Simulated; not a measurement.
Input deck for the program, then the block of the output on the nuclei.

The cell is a computed structure from the Materials Project (it need not be an observed phase).

```yaml
crystal:
  lattice:
    - [0.0, 3.7020564469, 3.7020564469]
    - [3.7020564469, 0.0, 3.7020564469]
    - [3.7020564469, 3.7020564469, 0.0]
  atoms:
    - { symbol: Sc, position: [0.0, 0.0, 0.0] }
    - { symbol: B, position: [0.83863519, 0.16136481, 0.5] }
    - { symbol: B, position: [0.16136481, 0.83863519, 0.5] }
    - { symbol: B, position: [0.5, 0.83863519, 0.16136481] }
    - { symbol: B, position: [0.16136481, 0.5, 0.5] }
    - { symbol: B, position: [0.5, 0.5, 0.83863519] }
    - { symbol: B, position: [0.5, 0.5, 0.16136481] }
    - { symbol: B, position: [0.5, 0.83863519, 0.5] }
    - { symbol: B, position: [0.16136481, 0.5, 0.83863519] }
    - { symbol: B, position: [0.83863519, 0.5, 0.5] }
    - { symbol: B, position: [0.5, 0.16136481, 0.5] }
    - { symbol: B, position: [0.83863519, 0.5, 0.16136481] }
    - { symbol: B, position: [0.5, 0.16136481, 0.83863519] }
kpoints:
  mp_grid: { grid: [8, 8, 8] }
scf:
  occupations: { method: fermi_dirac, width: 0.05 }
hamiltonian:
  xc: r2scan
  pseudopotentials: { kind: paw }
output:
  forces: true
  stress: true
  populations: true
  efg:
    quadrupole_moments_barn: { Sc: -0.22, B: 0.04059 }
    contact_densities: true
  write_density: true
  write_potential: true
  elf: true
  volumetric_format: npy
```

```sh
dft run input.yaml --threads 1 --pin off --max-ram 2560MiB --backend cpu --events-out ev --progress --plain --runs-dir out
```

Of the output, the block on the nuclei alone is shown; the set-up, the SCF iterations, energies, forces and stress are cut. One atom of each set with nearly equal values is shown.

```
--- PAW observables at the nuclei: V_zz in 10²¹ V/m², potentials from the cell's mean, atoms counted from 1 ---
  atom   1  Sc V_zz =    +0.000000   η = 0.0000   by run symmetry: forbidden   C_q = -0.0000 MHz
            electrostatic potential = -2367.893591 V   contact ρ = 48496.679913 e/Å³
  atom   2  B  V_zz =    +1.281415   η = 0.8948   by run symmetry: allowed   C_q = +1.2577 MHz
            electrostatic potential = -326.898242 V   contact ρ = 485.186872 e/Å³
```

The run took 19 s of wall time (19 s of CPU time) and 0.69 GiB at its peak, on 1 thread of Arm Neoverse V2 (aarch64; 8 cores open to the job, memory cap 2.5 GiB, no GPU), a shared host with a load of 0.4 a core.

The run finds no gap above 0.1 eV (a metal, or nearly one), so the gradients can move by 10 % or more with the k-mesh.
